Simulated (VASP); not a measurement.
The system is ZrS.

```
Zr S
1.0
     0.00000    2.62351    2.62351
     2.62351    0.00000    2.62351
     2.62351    2.62351    0.00000
Zr S
1 1
Cartesian
  0.0000 0.0000 0.0000
  2.6235 2.6235 2.6235
```

The cell comes from a database or a generator and needn't be the stable form of this composition.

Base run:

* Program: VASP 6.6.1
* Functional: PBEsol
* Potentials or basis: VASP PAW PBE potentials, release 64 (Zr_sv, S)
* Cutoff: 520 eV
* k mesh: 11 × 11 × 11
* Occupations: fermi-dirac, width 0.05 eV
* Spin: no spin polarisation

Its results: band gap on the k mesh none (metal or under the smearing width); pressure -6.0 GPa.

After a change of settings the same cell gave: band gap on the k mesh none (metal or under the smearing width); pressure -8.6 GPa. Which change was it?
A. functional from PBEsol to PBE; further incar settings from ALGO = Normal; EDIFF = 1e-08; NBANDS = 16 to ALGO = Fast; EDIFF = 1e-07; NBANDS = 16
B. functional from PBEsol to LDA; potentials or basis from VASP PAW PBE potentials, release 64 (Zr_sv, S) to VASP PAW LDA potentials, release 64 (Zr_sv, S)
C. functional from PBEsol to PBE; further incar settings from ALGO = Normal; EDIFF = 1e-08; NBANDS = 16 to ALGO = Normal; EDIFF = 1e-07; NBANDS = 16

B.

Caveats: the PAW data sets were made with another functional, which shifts forces and pressure a little (some runs).

Timing: 4 timed runs behind this (inputs of 2 atoms) took 18 to 44 s of wall time each, on one MPI rank of Intel Xeon Platinum 8488C (Sapphire Rapids). Launch command: `mpirun -np 1 vasp_std > vasp.out`. The hosts were shared, so the times are rough.
